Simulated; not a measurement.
An input (plane waves, PAW) for LaGaO3 that has something wrong with it:

```yaml
crystal:
  lattice:
    - [2.765337271234, 1.596568217964, 4.450646969294]
    - [-2.765337271234, 1.596568217964, 4.450646969294]
    - [0.0, -3.193136435877, 4.450646969312]
  atoms:
    - { symbol: La, position: [0.25, 0.25, 0.25] }
    - { symbol: La, position: [0.75, 0.75, 0.75] }
    - { symbol: Ga, position: [0.0, 0.0, 0.0] }
    - { symbol: Ga, position: [0.5, 0.5, 0.5] }
    - { symbol: O, position: [0.8108087794, 0.6891912206, 0.25] }
    - { symbol: O, position: [0.25, 0.8108087794, 0.6891912206] }
    - { symbol: O, position: [0.6891912206, 0.25, 0.8108087794] }
    - { symbol: O, position: [0.1891912206, 0.3108087794, 0.75] }
    - { symbol: O, position: [0.75, 0.1891912206, 0.3108087794] }
    - { symbol: O, position: [0.3108087794, 0.75, 0.1891912206] }
basis:
  ecutwfc: 500
  ecutrho_ratio: 4
kpoints:
  mp_grid: { grid: [4, 4, 4] }
hamiltonian:
  xc: r2scan
scf:
  occupations: { method: gaussian, width: 0.05 }
  mixing_beta: 400
  max_iter: 100
output:
  forces: true
  stress: true
```

Launched as:
```sh
dft run input.yaml --threads 4 --pin off --max-ram 8192MiB --backend cpu --events-out ev --progress --plain --runs-dir out
```

Task: What is wrong with it?

Result: A keyword of another program. Against the sound input: scf.mixing_beta: 400 (the cap on iterations is only a precaution).

What the program printed:

```
Error: YAML parse error: error: line 26 column 3: unknown field `mixing_beta`, expected one of max_iter, algorithm, n_extra_bands, self_checks, convergence, lower_state_search, omitted_lower_state_checks, lower_solution_reach, mixing, occupations, eigensolver, initial_density, exx
  --> <input>:26:3
   |
```

The input was refused before any iteration. It ran for 0.02 s on 4 threads of Intel(R) Xeon(R) 6975P-C (Granite Rapids) (shared host), peak memory 0.028 GiB. The run before the change (r²SCAN, 500 eV, 4×4×4 mesh) gave:

```tsv
run	P (GPa)	gap on the mesh (eV)	cell moment (μB)	largest force component (eV/Å)
sound	0.0	4.46	–	0.006
```

The chain of runs began from a cell as deposited in COD, expanded in volume.

Of that run: Kohn–Sham gaps of semilocal functionals lie under measured ones, often by a third or more.
